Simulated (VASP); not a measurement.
# HfO2 (Fm-3m) in VASP: a series of runs

The runs below take HfO2 through single point, with PBE.

Everything below comes from runs of VASP 6.6.1. Logs are shortened: lines on timing, memory, paths and dates and some standing lists are left out, and cuts for length are marked.

## 1. Starting point

Symmetry: Fm-3m, No. 225, cubic system. The conventional cell has a = 5.115 Å, b = 5.115 Å, c = 5.115 Å, α = 90.00°, β = 90.00°, γ = 90.00°. Hf (site symmetry m-3m) is surrounded by 8 O at 2.21 Å. O (site symmetry -43m) has 4 Hf at 2.21 Å as nearest neighbours.

Measurements of this composition are mostly on another form, of space group No. 14.

## 2. Single point, PBE

The input, INCAR:

```
ADDGRID  = False        
ALGO     = Normal         # electronic algorithm
EDIFF    = 1E-7           # SCF threshold, eV
ENCUT    = 400            # plane-wave cutoff, eV
GGA      = PE             # functional
ISIF     = 2              # what is computed and relaxed
ISMEAR   = 0              # smearing method
LASPH    = True           # aspherical terms in the spheres
LCHARG   = False          # write CHGCAR
LREAL    = False          # projectors in reciprocal space
LWAVE    = False          # write WAVECAR
NELM     = 100            # most SCF steps
PREC     = Accurate       # precision mode
SIGMA    = 0.2            # smearing width, eV
```

The input, KPOINTS:

```
k-points
0
Gamma
  5 5 5
```

The input, POSCAR:

```
HfO2
1.0
    0.0000000000      2.5575000000      2.5575000000
    2.5575000000      0.0000000000      2.5575000000
    2.5575000000      2.5575000000      0.0000000000
Hf O
1 2
Direct
    0.0043290000      0.0365390000     -0.0536760000
    0.7378460000      0.7681010000      0.7539370000
    0.2618940000      0.2143190000      0.2323620000
```

Potentials or basis: VASP PAW PBE potentials, release 64 (Hf_pv, O).

Started as:

```console
cat potpaw_PBE.64/Hf_pv/POTCAR potpaw_PBE.64/O/POTCAR > POTCAR
mpirun -np 1 vasp_std > vasp.out
```

OUTCAR:

```text
EDIFF = 1E-7
   ENCUT = 400
   GGA = PE
   ISIF = 2
   ISMEAR = 0
   LASPH = True
   LREAL = False
   NELM = 100
   PREC = Accurate

 Found     63 irreducible k-points:

 Following reciprocal coordinates:
            Coordinates               Weight
  0.000000  0.000000  0.000000      1.000000
  0.200000  0.000000  0.000000      2.000000
  0.000000  0.200000  0.000000      2.000000
  0.000000  0.000000  0.200000      2.000000
  0.200000  0.200000  0.200000      2.000000
  0.400000  0.000000  0.000000      2.000000
   k-points           NKPTS =     63   k-points in BZ     NKDIM =     63   number of bands    NBANDS=     15
   number of dos      NEDOS =    301   number of ions     NIONS =      3
   total plane-waves  NPLWV =  13824
   dimension x,y,z NGX =    24 NGY =   24 NGZ =   24
   dimension x,y,z NGXF=    48 NGYF=   48 NGZF=   48
   ions per type =               1   2
   NGX,Y,Z   is equivalent  to a cutoff of  11.03, 11.03, 11.03 a.u.
   NGXF,Y,Z  is equivalent  to a cutoff of  22.06, 22.06, 22.06 a.u.
 SYSTEM =  unknown system
   PREC   = accura    normal or accurate (medium, high low for compatibility)
   ISTART =      0    job   : 0-new  1-cont  2-samecut
   ICHARG =      2    charge: 1-file 2-atom 10-const
   ISPIN  =      1    spin polarized calculation?
   LNONCOLLINEAR =      F non collinear calculations
   LSORBIT =      F    spin-orbit coupling
   LASPH  =      T    aspherical Exc in radial PAW
   ENCUT  =  400.0 eV  29.40 Ry    5.42 a.u.   5.90  5.90  5.90*2*pi/ulx,y,z
   NELM   =    100;   NELMIN=  2; NELMDL= -5     # of ELM steps
   EDIFF  = 0.1E-06   stopping-criterion for ELM
   LREAL  =      F    real-space projection
   EDIFFG = 0.1E-05   stopping-criterion for IOM
   NSW    =      0    number of steps for IOM
   IBRION =     -1    ionic relax: 0-MD 1-quasi-New 2-CG
   NFREE  =      0    steps in history (QN), initial steepest desc. (CG)
   ISIF   =      2    stress and relaxation
   ISYM   =      2    0-nonsym 1-usesym 2-fastsym
   POTIM  = 0.5000    time-step for ionic-motion
   TEBEG  =    0.0;   TEEND  =   0.0 temperature during run
   PSTRESS=    0.0 pullay stress
   NELECT =      22.0000    total number of electrons
   NUPDOWN=      -1.0000    fix difference up-down
   EMIN   =  10.00;   EMAX   =-10.00  energy-range for DOS
   EFERMI =   0.00;   METHOD = LEGACY
   ISMEAR =     0;   SIGMA  =   0.20  broadening in eV -4-tet -1-fermi 0-gaus
   EFERMI_NEDOS =   21; number of points for ismear=-14 and -15
   IALGO  =     38    algorithm
   IMIX   =      4    mixing-type and parameters
     AMIX     =   0.40;   BMIX     =  1.00
     AMIX_MAG =   1.60;   BMIX_MAG =  1.00
  volume/ion in A,a.u.               =      11.15        75.26
  Fermi-wavevector in a.u.,A,eV,Ry     =   1.423607  2.690227 27.574337  2.026657
  Thomas-Fermi vector in A             =   2.544186
   LORBIT       =      0    0 simple, 1 ext, 2 COOP (PROOUT), +10 PAW based schemes
   GGA     = PE    functional components
   LHFCALC =     F    Hartree Fock is set to
   AEXX    =    0.0000 exact exchange contribution
   IVDW    =     0    specifies the selected vdW correction
   LEPSILON=     F    determine dielectric tensor
   LRPA    =     F    only Hartree local field effects (RPA)
 non-spin polarized calculation
 Gauss-broadening in eV      SIGMA  =   0.20
  energy-cutoff  :      400.00
  volume of cell :       33.46
 maximum number of plane-waves:       620
   NGX = 11   NGY = 11   NGZ = 11

 number of electron      22.0000001 magnetization

 Free energy of the ion-electron system (eV)
  ---------------------------------------------------
  ext. energy  EPLUGINS =         0.00000000
  ---------------------------------------------------
  free energy    TOTEN  =       -30.06618453 eV

  energy without entropy =      -30.06618453  energy(sigma->0) =      -30.06618453

 E-fermi :   4.9728     XC(G=0): -11.6860

 val. band max:        4.0739791003   @ k =   0.2000  -0.4000  -0.4000
 cond. band min:       7.9500385759   @ k =   0.0000   0.0000   0.0000
 fundamental gap:      3.8760594757
 Fermi energy:         4.9727959112

 k-point     1 :       0.0000    0.0000    0.0000
  band No.  band energies     occupation
      1     -25.7442      2.00000
      2     -25.6948      2.00000
      3     -25.6668      2.00000
      4     -14.5761      2.00000
      5     -11.6777      2.00000
      6      -1.3332      2.00000
      7      -1.1928      2.00000
      8      -0.7828      2.00000
      9       3.1955      2.00000
     10       3.2187      2.00000
     11       3.5368      2.00000
     12       7.9500      0.00000
     13       8.3153      0.00000
     14       9.4848      0.00000
     15      13.4093      0.00000

 k-point     2 :       0.2000    0.0000    0.0000
  band No.  band energies     occupation
      1     -25.8312      2.00000
      2     -25.7578      2.00000
      3     -25.6975      2.00000
      4     -14.0810      2.00000
      5     -12.0251      2.00000
      6      -0.8600      2.00000
      7      -0.7909      2.00000
      8      -0.0004      2.00000
      9       2.2407      2.00000
     10       2.7900      2.00000
     11       2.8648      2.00000
     12       8.3988      0.00000
     13       8.8236      0.00000
     14      10.4710      0.00000
     15      12.6759      0.00000

 k-point     3 :       0.0000    0.2000    0.0000
  band No.  band energies     occupation
      1     -25.8646      2.00000
      2     -25.7157      2.00000
      3     -25.6829      2.00000
      4     -14.1930      2.00000
      5     -11.9474      2.00000
      6      -1.0114      2.00000
      7      -0.9973      2.00000
      8      -0.0145      2.00000
      9       2.4427      2.00000
     10       2.7954      2.00000
     11       3.0641      2.00000
     12       8.4587      0.00000
     13       8.5801      0.00000
     14      10.9587      0.00000
     15      12.1723      0.00000

 k-point     4 :       0.0000    0.0000    0.2000
  band No.  band energies     occupation
      1     -25.8559      2.00000
      2     -25.7328      2.00000
      3     -25.6845      2.00000
      4     -14.1441      2.00000
      5     -11.9830      2.00000
      6      -0.9524      2.00000
      7      -0.8728      2.00000
      8      -0.0448      2.00000
      9       2.4627      2.00000
     10       2.7342      2.00000
     11       2.9254      2.00000
     12       8.5317      0.00000
     13       8.5723      0.00000
     14      10.6993      0.00000
     15      12.5569      0.00000

 k-point     5 :       0.2000    0.2000    0.2000
  band No.  band energies     occupation
      1     -25.8307      2.00000
      2     -25.7579      2.00000
      3     -25.7074      2.00000
      4     -14.0432      2.00000
      5     -12.0399      2.00000
      6      -0.8473      2.00000
      7      -0.7080      2.00000
      8       0.0341      2.00000
      9       2.1636      2.00000
     10       2.7233      2.00000
     11       2.8324      2.00000
     12       8.5043      0.00000
     13       8.8359      0.00000
     14      10.3332      0.00000
     15      12.6984      0.00000

 k-point     6 :       0.4000    0.0000    0.0000
  band No.  band energies     occupation
      1     -26.0533      2.00000
      2     -25.7845      2.00000
      3     -25.7262      2.00000
      4     -13.3141      2.00000
      5     -12.4255      2.00000
      6      -0.3086      2.00000
      7       0.0304      2.00000
      8       1.0532      2.00000
      9       1.3356      2.00000
     10       1.9866      2.00000
     11       2.3545      2.00000
     12       8.5075      0.00000
     13       8.9454      0.00000
     14      10.5230      0.00000
     15      12.7164      0.00000

 [... further k-points ...]

------------------------ aborting loop because EDIFF is reached ----------------------------------------

  FORCE on cell =-STRESS in cart. coord.  units (eV):
  Direction    XX          YY          ZZ          XY          YZ          ZX
  --------------------------------------------------------------------------------------
  -------------------------------------------------------------------------------------
  Total       -1.2225189     -1.8728287     -1.7609087      0.4576394      0.6710804     -0.0863804
  in kB      -58.5449243    -89.6874602    -84.3277472     21.9157866     32.1372151     -4.1366509
  external PRESSURE =     -77.5200439 kB  Pullay stress =       0.0000000 kB

 VOLUME and BASIS-vectors are now :
 -----------------------------------------------------------------------------
  energy-cutoff  :      400.00
  volume of cell :       33.46
      direct lattice vectors                 reciprocal lattice vectors
     0.000000000  2.557500000  2.557500000    -0.195503421  0.195503421  0.195503421
     2.557500000  0.000000000  2.557500000     0.195503421 -0.195503421  0.195503421
     2.557500000  2.557500000  0.000000000     0.195503421  0.195503421 -0.195503421

 POSITION                                       TOTAL-FORCE (eV/Angst)
 -----------------------------------------------------------------------------------
      2.51367      2.43130      0.10452         0.160524      0.109729     -0.261897
      3.89261      3.81524      3.85146        -1.622856     -0.102814     -0.537046
      1.14239      1.26406      1.21791         1.462332     -0.006916      0.798943
 -----------------------------------------------------------------------------------
    total drift:                                0.000388      0.000304     -0.000287

  FREE ENERGIE OF THE ION-ELECTRON SYSTEM (eV)
  ---------------------------------------------------
  free  energy   TOTEN  =       -30.0661845314 eV

  energy  without entropy=      -30.0661845314  energy(sigma->0) =      -30.06618453
```

Run time: 49 s. Hardware: 1 thread of AMD EPYC 7R43 (Zen 3), shared host; peak memory 0.11 GiB.

The run converged, but some of its settings lie outside the range that counts as converged, so its numbers aren't taken as properties of the crystal.

Results:

* Free energy: -30.0662 eV
* Largest force: 1.712 eV/Å
* Band gap on the k mesh: 3.88 eV, indirect (least direct gap 3.94 eV)

Caveat: the k mesh is coarse (spacing up to 0.43 Å⁻¹), so the values aren't converged; the cutoff is under 1.25 times the usual one of these potentials, so pressure, stress and relaxed cells hold a basis-set (Pulay) error; spin-orbit coupling is left out, which moves the levels of the heavy elements; an odd mesh through Γ misses points on the zone boundary, where band edges often lie.

## 3. Single point, PBE

Edit INCAR of step 2 so:

```diff
@@ -13,2 +13,2 @@
 PREC     = Accurate       # precision mode
-SIGMA    = 0.2            # smearing width, eV
+SIGMA    = 0.1            # smearing width, eV
```

KPOINTS is that of step 2.

The input, POSCAR:

```
HfO2
1.0
    0.0000000000      2.5575000000      2.5575000000
    2.5575000000      0.0000000000      2.5575000000
    2.5575000000      2.5575000000      0.0000000000
Hf O
1 2
Direct
    0.0000000000      0.0000000000      0.0000000000
    0.7500000000      0.7500000000      0.7500000000
    0.2500000000      0.2500000000      0.2500000000
```

Potentials or basis: VASP PAW PBE potentials, release 64 (Hf_pv, O).

Started as:

```console
cat potpaw_PBE.64/Hf_pv/POTCAR potpaw_PBE.64/O/POTCAR > POTCAR
mpirun -np 1 vasp_std > vasp.out
```

OUTCAR:

```text
EDIFF = 1E-7
   ENCUT = 400
   GGA = PE
   ISIF = 2
   ISMEAR = 0
   LASPH = True
   LREAL = False
   NELM = 100
   PREC = Accurate

 Found     10 irreducible k-points:

 Following reciprocal coordinates:
            Coordinates               Weight
  0.000000  0.000000  0.000000      1.000000
  0.200000  0.000000  0.000000      8.000000
  0.400000  0.000000  0.000000      8.000000
[... 188 lines left out ...]

  FORCE on cell =-STRESS in cart. coord.  units (eV):
  Direction    XX          YY          ZZ          XY          YZ          ZX
  --------------------------------------------------------------------------------------
  -------------------------------------------------------------------------------------
  Total       -2.4673102     -2.4673102     -2.4673102      0.0000000      0.0000000      0.0000000
  in kB     -118.1564424   -118.1564424   -118.1564424      0.0000000      0.0000000      0.0000000
  external PRESSURE =    -118.1564424 kB  Pullay stress =       0.0000000 kB

 VOLUME and BASIS-vectors are now :
 -----------------------------------------------------------------------------
  energy-cutoff  :      400.00
  volume of cell :       33.46
      direct lattice vectors                 reciprocal lattice vectors
     0.000000000  2.557500000  2.557500000    -0.195503421  0.195503421  0.195503421
     2.557500000  0.000000000  2.557500000     0.195503421 -0.195503421  0.195503421
     2.557500000  2.557500000  0.000000000     0.195503421  0.195503421 -0.195503421

 POSITION                                       TOTAL-FORCE (eV/Angst)
 -----------------------------------------------------------------------------------
      0.00000      0.00000      0.00000        -0.000000     -0.000000      0.000000
      3.83625      3.83625      3.83625        -0.000000     -0.000000     -0.000000
      1.27875      1.27875      1.27875         0.000000      0.000000      0.000000
 -----------------------------------------------------------------------------------
    total drift:                               -0.000000      0.000000      0.000000

  FREE ENERGIE OF THE ION-ELECTRON SYSTEM (eV)
  ---------------------------------------------------
  free  energy   TOTEN  =       -30.2737815106 eV

  energy  without entropy=      -30.2737815106  energy(sigma->0) =      -30.27378151
```

Wall time 11 s (1 thread of AMD EPYC 7R43 (Zen 3), shared host); peak memory 0.1 GiB.

The run converged, but some of its settings lie outside the range that counts as converged, so its numbers aren't taken as properties of the crystal.

What came out:

```yaml
Free_energy: -30.2738 eV
Band_gap_on_the_k_mesh: 4.01 eV, indirect (least direct gap 4.34 eV)
```

Caveat: the k mesh is coarse (spacing up to 0.43 Å⁻¹), so the values aren't converged; the cutoff is under 1.25 times the usual one of these potentials, so pressure, stress and relaxed cells hold a basis-set (Pulay) error; spin-orbit coupling is left out, which moves the levels of the heavy elements; an odd mesh through Γ misses points on the zone boundary, where band edges often lie.

## 4. The reference run

An earlier run on the cell as given: functional PBE; potentials or basis VASP PAW PBE potentials, release 64 (Hf_pv, O); cutoff 520 eV; k mesh 9 × 9 × 9; occupations fermi-dirac, width 0.05 eV; no spin polarisation.

- Pressure: -6.0 GPa
- Band gap on the k mesh: 3.84 eV, indirect (least direct gap 3.95 eV)
